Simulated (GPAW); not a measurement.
# BaGaGeH (P3m1) in GPAW: convergence with bands over the usual count

Aim: find how far bands over the usual count must go before the results for BaGaGeH settle, at PBE. This setting moves, with any that are tied to it; all else stays.

Program: GPAW 26.7.0. These are calculated values, not measurements. Logs are shortened: lines on timing, memory, paths and dates and some standing lists are left out, and cuts for length are marked. The log counts tension as positive stress, the text compression.

### Step 1. The crystal as given

Symmetry: P3m1, No. 156, trigonal system. Conventional cell: a = 4.334 Å, b = 4.334 Å, c = 5.189 Å, α = 90.00°, β = 90.00°, γ = 120.00°. Ba (site symmetry 3m) has 3 H at 2.59 Å as nearest neighbours. Ge (site symmetry 3m) has 3 Ga at 2.56 Å as nearest neighbours. Ga (site symmetry 3m) is surrounded by 1 H at 1.71 Å. H (site symmetry 3m) is surrounded by 1 Ga at 1.71 Å.

### Step 2. With bands over the usual count 0.72

Input file run.py:

```python
from ase.dft.bandgap import bandgap
from ase.io import read, write
from ase.units import GPa
from gpaw import GPAW, PW

atoms = read('POSCAR')

calc = GPAW(mode=PW(600),
            xc='PBE',
            kpts={'size': (6, 6, 4), 'gamma': True},
            occupations={'name': 'fermi-dirac', 'width': 0.05},
            nbands=14,
            convergence={'density': 1e-05, 'energy': 1e-05},
            maxiter=100,
            txt='gpaw.txt')
atoms.calc = calc
energy = atoms.get_potential_energy()
forces = atoms.get_forces()
stress = atoms.get_stress()
calc.write('gs.gpw')
write('result.traj', atoms)
print(f'Energy: {energy:.6f} eV')
print('Forces (eV/A):')
print(forces.round(4))
print('Stress (GPa):', (stress / GPa).round(3))
print('Fermi level:', round(calc.get_fermi_level(), 4), 'eV')
print(f'Gap: {bandgap(calc)[0]:.4f} eV, direct: {bandgap(calc, direct=True)[0]:.4f} eV')
```

Input file POSCAR:

```
BaGaGeH
1.0
    4.3344000000      0.0000000000      0.0000000000
   -2.1672000000      3.7537005102      0.0000000000
    0.0000000000      0.0000000000      5.1895000000
Ba Ge Ga H
1 1 1 1
Direct
    0.0000000000      0.0000000000      0.0000000000
    0.3333333333      0.6666666667      0.4437000000
    0.6666666667      0.3333333333      0.5432000000
    0.6666666667      0.3333333333      0.8730000000
```

Potentials or basis: GPAW PAW data sets (gpaw-data 1.2.1), pw.

Run with:

```console
$ OMP_NUM_THREADS=1 python run.py
```

gpaw.txt:

```text
__  _  _
 | _ |_)|_||  |
 |__||  | ||/\| - 26.7.0

Input parameters:
  mode=PW(ecut=600.0),
  convergence={'density': 1e-05, 'energy': 1e-05},
  kpts=MonkhorstPack(size=(6, 6, 4), gamma=True),
  maxiter=100,
  nbands=14,
  occupations=Occupations(name='fermi-dirac', width=0.05),
  xc=XC(name='PBE')

Diagonalizing LCAO Hamiltonian
Converting LCAO to pw mode

             H

         Ge  Ga

       Ba

Atoms  # Å, Bohr magnetons
|   | symbol |         x |        y |        z |    initial magnetic moments |
|---|--------|-----------|----------|----------|-----------------------------|
| 0 |     Ba |  0.000000 | 0.000000 | 0.000000 | ( 0.0000,  0.0000,  0.0000) |
| 1 |     Ge | -0.000000 | 2.502467 | 2.302581 | ( 0.0000,  0.0000,  0.0000) |
| 2 |     Ga |  2.167200 | 1.251234 | 2.818936 | ( 0.0000,  0.0000,  0.0000) |
| 3 |      H |  2.167200 | 1.251234 | 4.530434 | ( 0.0000,  0.0000,  0.0000) |

Unit cell  # Å
| periodic |         x |        y |        z |  lengths |     angles |
|----------|-----------|----------|----------|----------|------------|
|      yes |  4.334400 | 0.000000 | 0.000000 | 4.334400 |  90.000000 |
|      yes | -2.167200 | 3.753701 | 0.000000 | 4.334400 |  90.000000 |
|      yes |  0.000000 | 0.000000 | 5.189500 | 5.189500 | 120.000000 |

Number of symmetries: 6
Symmetry operations  # r_c * U_cc + t_c -> r_c
|   | kind |            matrix            |
|---|------|------------------------------|
| 0 |  σ   |  1, 1, 0,  0,-1, 0,  0, 0, 1 |
| 1 |  E   |  1, 0, 0,  0, 1, 0,  0, 0, 1 |
| 2 |  C3  |  0, 1, 0, -1,-1, 0,  0, 0, 1 |
| 3 |  σ   |  0,-1, 0, -1, 0, 0,  0, 0, 1 |
| 4 |  σ   | -1, 0, 0,  1, 1, 0,  0, 0, 1 |
| 5 |  C3  | -1,-1, 0,  1, 0, 0,  0, 0, 1 |

BZ-sampling:
  Number of BZ points: 144
  Number of IBZ points: 24

  Monkhorst-Pack size: [6, 6, 4]
  Monkhorst-Pack shift: [0.08333333333333333, 0.08333333333333333, 0.125]

K-points  # in reciprocal-cell coordinates
|     |                                coordinates |     weight |
|-----|--------------------------------------------|------------|
|   0 | (  0.00000000,   0.00000000,   0.00000000) | 0.00694444 |
|   1 | (  0.00000000,   0.00000000,   0.25000000) | 0.01388889 |
|   2 | (  0.00000000,   0.00000000,   0.50000000) | 0.00694444 |
|   3 | (  0.16666667,   0.00000000,  -0.25000000) | 0.04166667 |
|   4 | (  0.16666667,   0.00000000,   0.00000000) | 0.04166667 |
|   5 | (  0.16666667,   0.00000000,   0.25000000) | 0.04166667 |
|   6 | (  0.16666667,   0.00000000,   0.50000000) | 0.04166667 |
|   7 | (  0.33333333,  -0.16666667,   0.00000000) | 0.04166667 |
|   8 | (  0.33333333,  -0.16666667,   0.25000000) | 0.08333333 |
|   9 | (  0.33333333,  -0.16666667,   0.50000000) | 0.04166667 |
| ... |                                            |            |
|  23 | (  0.50000000,   0.50000000,   0.50000000) | 0.02083333 |

Plane wave coefficients: 2851
Cutoff: 600.0 eV

Spin-components: 1 (collinear spins)
Bands:           14
Projectors:      19
Spin-degeneracy: 2
Datatype:        complex128

Parallelization:
  kpt:    1
  domain: 1
  band:   1

Density:
  Valence electrons: 18.0
  Components: 1
  Grid points: [25 25 30]
  Charge: 0.0  # |e|

Potential:
  Grid points: [25 25 30]

species:
  Ba:
    name:    Barium
    Z:       56.0
    valence: 10
    core:    46
    charge:  0.0  # [|e|]
    compensation charges:
      type: gauss
      rc: 0.37  # [Å]
      lmax: 2
    cutoffs:
      filter: 2.06  # [Å]
      core: 2.33  # [Å]
    projectors
    | kind |    occ | energy [eV] | rcut [Å] |
    |------|--------|-------------|----------|
    |   5s |  2.000 |     -33.644 |    1.164 |
    |   6s |  2.000 |      -3.229 |    1.164 |
    |   5p |  6.000 |     -18.744 |    1.164 |
    |    p |        |       0.000 |    1.164 |
    |    d |        |       0.000 |    1.164 |
    |    d |        |      27.211 |    1.164 |

    Using partial waves for Ba as LCAO basis

  Ge:
    name:    Germanium
    Z:       32.0
    valence: 4
    core:    28
    charge:  0.0  # [|e|]
    compensation charges:
      type: gauss
      rc: 0.32  # [Å]
      lmax: 2
    cutoffs:
      filter: 1.77  # [Å]
      core: 3.42  # [Å]
    projectors
    | kind |    occ | energy [eV] | rcut [Å] |
    |------|--------|-------------|----------|
    |   4s |  2.000 |     -11.726 |    1.005 |
    |   4p |  2.000 |      -3.896 |    1.005 |
    |    s |        |      15.485 |    1.005 |
    |    p |        |      23.315 |    1.005 |
    |    d |        |       0.000 |    1.005 |

    Using partial waves for Ge as LCAO basis

  Ga:
    name:    Gallium
    Z:       31.0
    valence: 3
    core:    28
    charge:  0.0  # [|e|]
    compensation charges:
      type: gauss
      rc: 0.37  # [Å]
      lmax: 2
    cutoffs:
      filter: 2.06  # [Å]
      core: 4.17  # [Å]
    projectors
    | kind |    occ | energy [eV] | rcut [Å] |
    |------|--------|-------------|----------|
    |   4s |  2.000 |      -8.945 |    1.164 |
    |   4p |  1.000 |      -2.580 |    1.164 |
    |    s |        |      18.266 |    1.164 |
    |    p |        |      24.631 |    1.164 |
    |    d |        |       0.000 |    1.164 |

    Using partial waves for Ga as LCAO basis

  H:
    name:    Hydrogen
    Z:       1.0
    valence: 1
    core:    0
    charge:  0.0  # [|e|]
    compensation charges:
      type: gauss
      rc: 0.15  # [Å]
      lmax: 2
    cutoffs:
      filter: 0.85  # [Å]
      core: 0.53  # [Å]
    projectors
    | kind |    occ | energy [eV] | rcut [Å] |
    |------|--------|-------------|----------|
    |   1s |  1.000 |      -6.494 |    0.476 |
    |    s |        |      20.717 |    0.476 |
    |    p |        |       0.000 |    0.476 |

    Using partial waves for H as LCAO basis

Reference energy: -331272.642055  # eV

eigensolver:
  PPCG
  Converge bands: occupied
  niter=2

density mixing:
  MSR1-Mixer
  Pratt-step length: 0.05
  Maximum mixing coefficient: 0.75
  Old densities: 10
  SVD Regularization: 0.005
  Good broyden scale: 1.0
  Trust region scale: 1.0
  Backstep threshold: 4.0
  History deletion threshold: 6.0
  Fourier metric: weight=20.0, sigma=0.015

occupation numbers:
  Fermi-Dirac:
    width: 0.0500  # eV

poisson solver:
  ecut: 4800.0  # eV

xc functional:
  name: PBE with 2 nearest neighbor stencil

convergence criteria:
[... 6 lines left out ...]
|iter     | |      energy | eigst |  dens |
|---------|-|-------------|-------|-------|
|iter:   1| |  -15.077981 | -0.22 |       |
|iter:   2| |  -15.020005 | -2.08 | -1.00 |
|iter:   3| |  -14.606344 | -1.64 | -1.03 |
|iter:   4| |  -14.591086 | -2.71 | -1.57 |
|iter:   5| |  -14.590750 | -4.10 | -2.07 |
|iter:   6| |  -14.590793 | -5.02 | -2.41 |
|iter:   7| |  -14.590801c| -6.42 | -3.28 |
|iter:   8| |  -14.590803c| -7.53c| -3.65 |
|iter:   9| |  -14.590803c| -8.26c| -4.14 |
|iter:  10| |  -14.590803c| -8.78c| -5.00 |
|iter:  11| |  -14.590803c| -9.57c| -5.69c|

Converged in 11 steps
Energy contributions relative to reference atoms: (reference = -331272.642055)

Energy contributions:
  Kinetic:          29.493563
  Coulomb:         -23.942177
  Zero:             -0.035612
  External:          0.000000
  Xc:              -20.106353
  Entropy:          -0.000449
  Spinorbit:         0.000000
  ----------------------------
  Free energy:     -14.591027
  Extrapolated:    -14.590803

dipole moment: (-12.971532, -22.781308, -31.049512)  # |e|*Ang

Fermi level: 6.778
Eigenvalues  # (at kpt = [0.000, 0.000, 0.000])
| band index |      eig [eV] | occ [0-2] |
|------------|---------------|-----------|
|          0 |       -20.861 |     2.000 |
|          1 |        -6.304 |     2.000 |
|          2 |        -5.909 |     2.000 |
|          3 |        -5.909 |     2.000 |
|          4 |        -3.248 |     2.000 |
|          5 |         2.073 |     2.000 |
|          6 |         5.495 |     2.000 |
|          7 |         6.108 |     2.000 |
|          8 |         6.108 |     2.000 |
|          9 |         7.148 |     0.001 |
|         10 |        10.160 |     0.000 |
|         11 |        10.160 |     0.000 |
|         12 |        10.710 |     0.000 |
|         13 |        10.843 |     0.000 |

Gap: 0.291 eV
Transition (v -> c):
  (s=0, k=2, n=8, [0.00, 0.00, 0.50]) -> (s=0, k=2, n=9, [0.00, 0.00, 0.50])
No difference between direct/indirect transitions

Forces  # eV/Ang
|        x |       y |        z |
|----------|---------|----------|
| -0.00000 | 0.00000 | -0.06610 |  # Ba   0
|  0.00000 | 0.00000 | -0.03345 |  # Ge   1
|  0.00000 | 0.00000 | -0.30750 |  # Ga   2
| -0.00000 | 0.00000 |  0.40702 |  # H    3

Stress tensor  # eV/Ang^3
|         x |         y |         z |
|-----------|-----------|-----------|
| -0.012582 | -0.000000 | -0.000000 |
| -0.000000 | -0.012582 |  0.000000 |
| -0.000000 |  0.000000 | -0.014279 |

# Writing to gs.gpw (mode='')
```

stdout:

```text
Energy: -14.590803 eV
Forces (eV/A):
[[-0.      0.     -0.0661]
 [ 0.      0.     -0.0335]
 [ 0.      0.     -0.3075]
 [-0.      0.      0.407 ]]
Stress (GPa): [-2.016 -2.016 -2.288  0.    -0.    -0.   ]
Fermi level: 6.7783 eV
Gap: 0.2911 eV, direct: 0.2911 eV
```

Wall time 18 s (1 thread of Arm Neoverse V1, shared host); peak memory 0.19 GiB.

Results:

```
Free energy            : -14.5910 eV
Pressure               : 2.1 GPa
Largest force          : 0.407 eV/Å
Band gap on the k mesh : 0.29 eV, direct
```

### Step 3. With bands over the usual count 0.8

run.py, as its differences from that of step 2:

```diff
@@ -11,3 +11,3 @@
             occupations={'name': 'fermi-dirac', 'width': 0.05},
-            nbands=14,
+            nbands=16,
             convergence={'density': 1e-05, 'energy': 1e-05},
```

POSCAR is that of step 2.

Potentials or basis: GPAW PAW data sets (gpaw-data 1.2.1), pw.

Run with:

```console
$ OMP_NUM_THREADS=1 python run.py
```

It took 19 s on 1 thread of Arm Neoverse V1, shared host; peak memory 0.19 GiB.

Results (log left out):

* Free energy: -14.5910 eV
* Pressure: 2.1 GPa
* Largest force: 0.407 eV/Å
* Band gap on the k mesh: 0.29 eV, direct

### Step 4. With bands over the usual count 0.9

run.py, as its differences from that of step 3:

```diff
@@ -11,3 +11,3 @@
             occupations={'name': 'fermi-dirac', 'width': 0.05},
-            nbands=16,
+            nbands=18,
             convergence={'density': 1e-05, 'energy': 1e-05},
```

POSCAR is that of step 3.

Run with:

```console
$ OMP_NUM_THREADS=1 python run.py
```

Wall time 21 s (1 thread of Arm Neoverse V1, shared host); peak memory 0.19 GiB.

It converged, with:

- Free energy: -14.5910 eV
- Pressure: 2.1 GPa
- Largest force: 0.407 eV/Å
- Band gap on the k mesh: 0.29 eV, direct

### Step 5. With bands over the usual count 1

run.py, as its differences from that of step 4:

```diff
@@ -11,3 +11,3 @@
             occupations={'name': 'fermi-dirac', 'width': 0.05},
-            nbands=18,
+            nbands=20,
             convergence={'density': 1e-05, 'energy': 1e-05},
```

POSCAR is that of step 4.

Run with:

```console
$ OMP_NUM_THREADS=1 python run.py
```

It took 23 s on 1 thread of Arm Neoverse V1, shared host; peak memory 0.19 GiB.

Results (log left out):

* Free energy: -14.5910 eV
* Pressure: 2.1 GPa
* Largest force: 0.407 eV/Å
* Band gap on the k mesh: 0.29 eV, direct

### Step 6. With bands over the usual count 1.3

run.py, as its differences from that of step 5:

```diff
@@ -11,3 +11,3 @@
             occupations={'name': 'fermi-dirac', 'width': 0.05},
-            nbands=20,
+            nbands=26,
             convergence={'density': 1e-05, 'energy': 1e-05},
```

POSCAR is that of step 5.

Potentials or basis: GPAW PAW data sets (gpaw-data 1.2.1), pw.

Run with:

```console
$ OMP_NUM_THREADS=1 python run.py
```

Run time: 32 s. Hardware: 1 thread of Arm Neoverse V1, shared host; peak memory 0.2 GiB.

Results (log left out):

```
Free energy            : -14.5910 eV
Pressure               : 2.1 GPa
Largest force          : 0.407 eV/Å
Band gap on the k mesh : 0.29 eV, direct
```

### Step 7. With bands over the usual count 1.7

run.py, as its differences from that of step 6:

```diff
@@ -11,3 +11,3 @@
             occupations={'name': 'fermi-dirac', 'width': 0.05},
-            nbands=26,
+            nbands=33,
             convergence={'density': 1e-05, 'energy': 1e-05},
```

POSCAR is that of step 6.

Run with:

```console
$ OMP_NUM_THREADS=1 python run.py
```

Run time: 40 s. Hardware: 1 thread of Arm Neoverse V1, shared host; peak memory 0.21 GiB.

The run converged. Its results:

* Free energy: -14.5910 eV
* Pressure: 2.1 GPa
* Largest force: 0.407 eV/Å
* Band gap on the k mesh: 0.29 eV, direct

### Step 8. With bands over the usual count 2.5

run.py, as its differences from that of step 7:

```diff
@@ -11,3 +11,3 @@
             occupations={'name': 'fermi-dirac', 'width': 0.05},
-            nbands=33,
+            nbands=49,
             convergence={'density': 1e-05, 'energy': 1e-05},
```

POSCAR is that of step 7.

Run with:

```console
$ OMP_NUM_THREADS=1 python run.py
```

Run time: 62 s. Hardware: 1 thread of Arm Neoverse V1, shared host; peak memory 0.23 GiB.

The run converged. Its results:

- Free energy: -14.5910 eV
- Pressure: 2.1 GPa
- Largest force: 0.407 eV/Å
- Band gap on the k mesh: 0.29 eV, direct

### Step 9. Result

```tsv
bands over the usual count	energy less the tightest run, at zero smearing (meV/atom)	SCF cycles	CPU time (s)	peak memory (GiB)
0.72	0.00	11	18	0.19
0.8	0.00	10	19	0.19
0.9	0.00	10	21	0.19
1	0.00	10	23	0.19
1.3	0.00	11	32	0.2
1.7	0.00	10	40	0.21
2.5	0.00	12	62	0.23
```

Against the tightest run, the energy stays within 1 meV/atom from 0.72 on. The tightest run that finished is the yardstick and may itself not be fully converged.

Caveats: spin-orbit coupling is left out, which moves the levels of the heavy elements.
